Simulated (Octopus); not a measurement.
**MgSe under changes of volume**

One of the cells (26.170 Å³/atom); the others are scaled copies at fixed shape and fractional positions:

```
Se Mg
1.0
     0.00000    2.96893    2.96893
     2.96893    0.00000    2.96893
     2.96893    2.96893    0.00000
Se Mg
1 1
Direct
  0.75000 0.75000 0.75000
  0.00000 0.00000 0.00000
```

The cell comes from a database or a generator and needn't be the stable form of this composition.

| Quantity | Value |
| --- | --- |
| Program | Octopus 16.4 |
| Functional | PBEsol |
| Potentials or basis | pseudodojo_pbesol (PseudoDojo 0.4, PBEsol) |
| Grid spacing | 0.131 Å |
| k mesh | 8 × 8 × 8 |
| Occupations | fermi-dirac, width 0.05 eV |
| Spin | no spin polarisation |

| volume (Å³/atom) | energy over the lowest point (meV/atom) | gap on the mesh (eV) |
| --- | --- | --- |
| 24.600 | 39.02 | 2.78 |
| 25.123 | 22.48 | 2.69 |
| 25.646 | 11.15 | 2.60 |
| 26.170 | 3.47 | 2.51 |
| 26.693 | 0.00 | 2.43 |
| 27.216 | ? | ? |
| 27.740 | 8.61 | 2.27 |

**Question.** What does the run at 27.216 Å³/atom give?

**Answer.** Energy over the lowest point 1.87 meV/atom; gap on the mesh 2.35 eV.

Worked out: A Birch-Murnaghan fit of order 3 (a polynomial in V^(-2/3)) to the other rows has its minimum at 26.76 Å³/atom with B0 = V·E''(V) = 75 GPa (rough, since the energies scatter). It gives 2.00 meV/atom at 27.216 Å³/atom, against the run's 1.87. A straight line through the other rows of the gap, of slope -4.25 eV per unit of ln V (its deformation potential), gives 2.35 eV, against the run's 2.35.

Energies are extrapolated to zero smearing.

Spin-orbit coupling on Se is left out.

Cost: 7 timed runs behind this (PBEsol equation of state; inputs of 2 atoms) needed 6.6 to 6.8 min of wall time each (median 6.7 min), on one thread of Arm Neoverse V1. Launch command: `OMP_NUM_THREADS=1 octopus > out.log`. The hosts were shared, so the times are rough.
